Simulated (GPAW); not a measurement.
TaRu:

```
Ta Ru
1.0
     3.05300    0.00000    0.00000
     0.00000    3.05300    0.00000
     0.00000    0.00000    3.38900
Ta Ru
1 1
Direct
  0.50000 0.50000 0.50000
  0.00000 0.00000 0.00000
```

Base run:

```yaml
Program: GPAW 26.7.0
Functional: PBE
Potentials_or_basis: GPAW PAW data sets (gpaw-data 1.2.1)
Cutoff: 600 eV
Basis: pw
k_mesh: 9 × 9 × 8
Occupations: gaussian, width 0.05 eV
Spin: no spin polarisation
```

Its results: band gap on the k mesh none (metal or under the smearing width); pressure 3.3 GPa.

Task: The run is repeated on the same cell with these changes: functional from PBE to LDA; potentials or basis from GPAW PAW data sets (gpaw-data 1.2.1) to the program's PAW data sets (release 1.2.1) made for this functional. What comes out?

Result: Band gap on the k mesh none (metal or under the smearing width); pressure -10.9 GPa.

Wall times with 2 atoms in the input: LDA single point, 34 s; PBE single point, 35 s. They ran on one thread of Arm Neoverse V2. Each time covers all that its run computed. The hosts were shared with other jobs.
